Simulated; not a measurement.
Ba2NF:

```
Ba F N
1.0
     4.10820    0.00000    0.00000
     0.00000    4.10820    0.00000
     0.00000    0.00000    5.59876
Ba F N
2 1 1
Direct
  0.50000 0.50000 0.50000
  0.00000 0.00000 0.00000
  0.50000 0.50000 0.00000
  0.00000 0.00000 0.50000
```

The cell comes from a database or a generator and needn't be the stable form of this composition.

Base run:

```yaml
Program: an electronic-structure code
Functional: PBEsol
Potentials_or_basis: built-in PAW
Cutoff: "420 eV (not typed: the program's choice for these potentials)"
k_mesh: 5 × 5 × 4
Occupations: fermi-dirac, width 0.05 eV
Spin: no spin polarisation
```

Its results: band gap on the k mesh none (metal or under the smearing width); pressure -3.6 GPa.

Problem. After a change of settings the same cell gave: band gap on the k mesh none (metal or under the smearing width); pressure 1.2 GPa. Which change was it?
A. functional from PBEsol to LDA
B. functional from PBEsol to RPBE
C. functional from PBEsol to r2SCAN; cutoff from 420 eV (not typed: the program's choice for these potentials) to 500 eV (not typed: the program's choice for these potentials)
D. functional from PBEsol to r2SCAN; cutoff from 420 eV (not typed: the program's choice for these potentials) to 500 eV (not typed: the program's choice for these potentials); spin from no spin polarisation to spin-orbit coupling, no magnetisation; potential files from those of the base run to others of the same set

Solution. B.

RPBE binds less tightly than PBEsol, so the same cell stands under more pressure.

Caveats: spin-orbit coupling is left out, which moves the levels of the heavy elements; the PAW data sets come from PBE, with cores solved anew for the run's functional, which leaves a small shift of forces and pressure.

Runs at the PBE level aren't shown here.

Run times: 7 timed runs behind this (inputs of 4 atoms) took 4.3 s to 1.7 min of wall time each (median 4.3 s), on 2 threads of Arm Neoverse V2. Of these: PBEsol band structure, 4.3 s; LDA band structure, 4.3 s; RPBE band structure, 4.3 s; r2SCAN band structure, 9.6 s; r2SCAN band structure with spin-orbit coupling, 1.7 min. The times give a sense of scale, and aren't a controlled comparison. The hosts were shared with other jobs. The program was a development build.
